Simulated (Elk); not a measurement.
The cell is COD entry 1522527, as deposited and not checked against the literature; nothing was relaxed.

A run on GdMg: DFT, PBE, all-electron APW+lo, Dirac cores, scalar-relativistic bands (Elk 11.2.3 with local patches). The input:

```
tasks
  0
  110
  115
  15

xctype
  20

rgkmax
  8.0

gmaxvr
  16.0

lmaxapw
  10

lmaxo
  7

lmaxi
  3

nrmtscf
  2.0

nempty
  8

epspot
  1e-06

epsengy
  1e-05

maxscl
  60

hmaxvr
  6.0

lradstp
  4

swidth
  0.003

mixtype
  0

beta0
  0.8

reducebf
  0.5

spinpol
  .true.

tforce
  .true.

sppath
  './'

avec
  7.22631270057 0.00000000000 0.00000000000
  0.00000000000 7.22631270057 0.00000000000
  0.00000000000 0.00000000000 7.22631270057

atoms
  2
  'Gd.in'
  1
  0.000000000000 0.000000000000 0.000000000000   0.000 0.000 -0.500
  'Mg.in'
  1
  0.500000000000 0.500000000000 0.500000000000   0.000 0.000 0.000

ngridk
  8 8 8
```

Sphere radii set in the species files: Gd 2.80, Mg 2.20 bohr.

Total energy and RMS change of the potential by loop (first and last loops):

```
loop         E (Ha)  RMS ΔV (Ha)
   1  -11525.664222            –
   2  -11144.472952     3.74e+00
   3  -11498.453929     1.08e+00
   4  -11510.637147     5.67e-01
   5  -11542.644707     7.69e-01
  53  -11595.818696     3.14e+00
  54  -12033.489132     5.77e+00
  55  -10370.968078     1.43e+01
  56  -12186.556240     1.09e+01
  57  -11724.006898     3.22e+00
  58  -10730.895729     9.38e+00
  59  -11873.565674     6.30e+00
  60  -11989.227999            –
```

Messages:

```
Warning(linengy): could not find 1 linearisation energies in s.c. loop 3
Warning(linengy): could not find 3 linearisation energies in s.c. loop 7
[...]
Warning(linengy): could not find 3 linearisation energies in s.c. loop 1
Warning(rhonorm): total charge density incorrect for s.c. loop 1
 Calculated :    77.66263893
 Required   :    76.00000000
```

Question: Is the run sound, and if not, why?

Answer: No. The loop stopped after 60 iterations without meeting its targets: with linear mixing, beta0 = 0.8 the potential runs away or oscillates, and any warnings on linearisation energies follow from that.

The Elk run behind this (2 atoms in its input) lasted 3.5 min of wall time on one thread (processor not recorded).
